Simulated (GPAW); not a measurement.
Crystal: CsI.

```
Cs I
1.0
     4.56670    0.00000    0.00000
     0.00000    4.56670    0.00000
     0.00000    0.00000    4.56670
Cs I
1 1
Direct
  0.00000 0.00000 0.00000
  0.50000 0.50000 0.50000
```

* Program: GPAW 26.7.0
* Task: relaxation of cell and atoms
* Functional: revPBE
* Dispersion: D4
* Potentials or basis: the program's PAW data sets (release 1.2.1) made for this functional
* Cutoff: 600 eV
* Basis: pw
* k mesh: 6 × 6 × 6
* Occupations: fermi-dirac, width 0.05 eV
* Spin: no spin polarisation

At the start: pressure 0.8 GPa; volume 47.62 Å³/atom.

**Question.** Where does the relaxation end?

**Answer.** Over 3 steps the energy falls by 8.1 meV/atom and the volume is 50.83 Å³/atom (+6.7 %); space group Pm-3m (No. 221, to 0.05 Å).

The path:
| step | energy change (eV) | largest force (eV/Å) | pressure (GPa) | volume (Å³) |
| --- | --- | --- | --- | --- |
| 1 | 0.0000 | 0.0000 | 0.78 | 95.24 |
| 2 | -0.0022 | 0.0000 | 0.72 | 95.71 |
| 3 | -0.0162 | 0.0000 | 0.06 | 101.65 |

Final structure:
```xyz
2
Lattice="4.6670 0.0000 0.0000 0.0000 4.6670 0.0000 0.0000 0.0000 4.6670" Properties=species:S:1:pos:R:3 pbc="T T T"
Cs    0.0000    0.0000    0.0000
I     2.3335    2.3335    2.3335
```

Caveat: the real-space grid changes only in steps as the cell moves.

The revPBE+D4 cell relaxation behind this (2 atoms in its input) needed 51 s of wall time on one thread of Arm Neoverse V1. The host was shared with other jobs, which can slow a run.
